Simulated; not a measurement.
# TiRh: a hydrostatic pressure series

An exercise on one series of results from a longer session: the logs are not shown, and one member is left open.

Method: DFT r2SCAN, scalar-relativistic, plane waves, PAW.

1 further run of the same task is left out (set aside as unsound or not needed).

## The system as given

It takes space group P4/mmm (No. 123, tetragonal). Conventional cell: a = 2.949 Å, b = 2.949 Å, c = 3.384 Å, α = 90.00°, β = 90.00°, γ = 90.00°. Around Ti (site symmetry 4/mmm) lie 8 Rh at 2.69 Å and 4 Ti at 2.95 Å. Rh (site symmetry 4/mmm) has 8 Ti at 2.69 Å and 4 Rh at 2.95 Å in its first shell of neighbours.

As a file:

```xyz
2
Lattice="2.9490 0.0000 0.0000 0.0000 2.9490 0.0000 0.0000 0.0000 3.3842" Properties=species:S:1:pos:R:3 pbc="T T T"
Ti    1.4745    1.4745    1.6921
Rh    0.0000    0.0000    0.0000
```

This cell was relaxed beforehand with the same method: volume 14.72 Å³/atom, gap on the mesh none (metal).

The first run:

Input file input.yaml:

```yaml
crystal:
  lattice:
    - [2.9768936586, 0.0, 0.0]
    - [0.0, 2.9768936586, 0.0]
    - [0.0, 0.0, 3.4162282947]
  atoms:
    - { symbol: Ti, position: [0.5, 0.5, 0.5] }
    - { symbol: Rh, position: [0.0, 0.0, 0.0] }
basis:
  ecutwfc: 500
kpoints:
  mp_grid: { grid: [14, 14, 12] }
hamiltonian:
  xc: r2scan
scf:
  occupations: { method: gaussian, width: 0.1 }
output:
  forces: true
  stress: true
  eigenvalues: true
relax:
  adjacent_minimum: "off"
  f_tol: 0.008
  max_steps: 50
  cell: { stress_tol: 0.08, p_target: -3.0 }
```

Started as:

```
$ dft run input.yaml --threads 1 --pin off --max-ram 2560MiB --backend cpu --events-out ev --progress --plain --runs-dir out
```

Among the steps run: -3 GPa; 3 GPa; 8 GPa; 15 GPa; Target pressure 30 GPa; 60 GPa.

One of the session's tables, all rows but one given; the rest of the session is left out.

Lengths are those of the vectors of the cell that was run:

| P (GPa) | V (Å³/atom) | a (Å) | b (Å) | c (Å) | ΔH (eV/atom) |
| --- | --- | --- | --- | --- | --- |
| -3 | 14.94 | 2.964 | 2.964 | 3.402 | -0.278 |
| 0 | 14.72 | 2.949 | 2.949 | 3.384 | 0.000 |
| 3 | ? | ? | ? | ? | ? |
| 8 | 14.19 | 2.914 | 2.914 | 3.344 | 0.721 |
| 15 | 13.81 | 2.887 | 2.887 | 3.313 | 1.332 |
| 30 | 13.12 | 2.839 | 2.839 | 3.256 | 2.591 |
| 60 | 12.13 | 2.760 | 2.760 | 3.186 | 4.950 |

Estimate the missing values for P (GPa) = 3.

Worked estimate for «V (Å³/atom)». A straight line through the neighbours (0, 14.72) and (8, 14.19) gives 14.72 + (14.19 − 14.72) × (3 − 0) / (8 − 0) = 14.52; a parabola fitted to 4 rows on both sides gives 14.51.

The run gave: V (Å³/atom): 14.51; a (Å): 2.935; b (Å): 2.935; c (Å): 3.368; ΔH (eV/atom): 0.273. In «V (Å³/atom)» the line misses by +0.01 and the parabola by 0.00.

ΔH is E + PV over the energy at zero pressure; a, b and c are the vectors of the computed cell. 

Limits of these values: Other structures may take over in this range; these runs cannot find them.

Run times: 7 timed runs behind this (inputs of 2 atoms) took 73 s to 2 min of wall time each (median 86 s), on one thread of Arm Neoverse V1 or Arm Neoverse V2. For example: r2SCAN cell relaxation, 97 s. The hosts were shared, and the program was a development build.
